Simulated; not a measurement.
RbLaS2: levels along high-symmetry lines

```xyz
4
Lattice="2.1567 1.2452 7.6590 -2.1567 1.2452 7.6590 0.0000 -2.4904 7.6590" Properties=species:S:1:pos:R:3 pbc="T T T"
Rb    0.0000    0.0000    0.0000
La    0.0000    0.0000   11.4886
S     0.0000    0.0000   17.6227
S     0.0000    0.0000    5.3545
```

Atom numbers follow the list: Rb1, La2, S3, S4.

Conventional cell: a = 4.313 Å, b = 4.313 Å, c = 22.977 Å, α = 90.00°, β = 90.00°, γ = 120.00°. Around Rb (atom 1) lie 6 S at 3.39 Å. La (atom 2) is surrounded by 6 S at 2.92 Å. S (atom 3) has 3 La at 2.92 Å as nearest neighbours.

Structure from Materials Project entry mp-9361 (possibly hypothetical), not relaxed further.

No spin–orbit coupling, which matters for the heavy atoms here.

Theory: DFT, PBE, all-electron LAPW, scalar-relativistic.

Sampling and basis: a Γ-centred 7×7×7 k mesh, Fermi–Dirac smearing of 0.02 eV, basis error target 1 meV/atom, no spin polarisation.

Points in fractions of the reciprocal vectors of this cell: Γ (0, 0, 0), T (0.5, 0.5, 0.5), H2 (0.816, 0.184, 0.5), H0 (0.5, -0.184, 0.184), L (0.5, 0, 0), S0 (0.342, -0.342, 0), S2 (0.658, 0, 0.342), F (0.5, 0, 0.5). The path joins them by straight lines in the order Γ–T–H2–H0–L–Γ–S0–S2–F; legs that retrace an earlier one aren't tabulated. Energies are in eV from the top of the valence band.

List the levels at L between -14 and 4 eV.

-10.62, -9.67, -9.65, -9.57, -9.43, -1.89, -1.07, -0.97, -0.87, -0.56, -0.31, 3.13, 3.64, 3.69, 3.73, 3.80, 3.86, 3.97.

List the levels at Γ between -14 and 4 eV.

-10.55, -10.25, -9.49 (×2), -9.01, -2.08, -1.36 (×2), -0.18, 0.00 (×2), 3.63, 3.80 (×2), 3.81, 3.82 (×2).

List the levels at H2 between -14 and 4 eV.

-10.25, -10.16, -9.54, -9.50, -9.48, -1.40, -1.36, -1.14, -0.78, -0.76, -0.35, 3.35, 3.54, 3.61, 3.76, 3.85 (×2), 3.94.

What is the band gap?

2.65 eV, indirect from Γ to F (0.5, 0, 0.5).

Kohn–Sham gaps of semilocal functionals usually fall short of measured ones.

The run behind this (4 atoms in its input) took 78 s of wall time on one thread of Arm Neoverse V2. The command was `dft run input.yaml --threads 1 --pin off --max-ram 4096MiB --backend cpu --events-out ev --progress --plain --runs-dir out`. The host was shared with other jobs. The program was a development build.
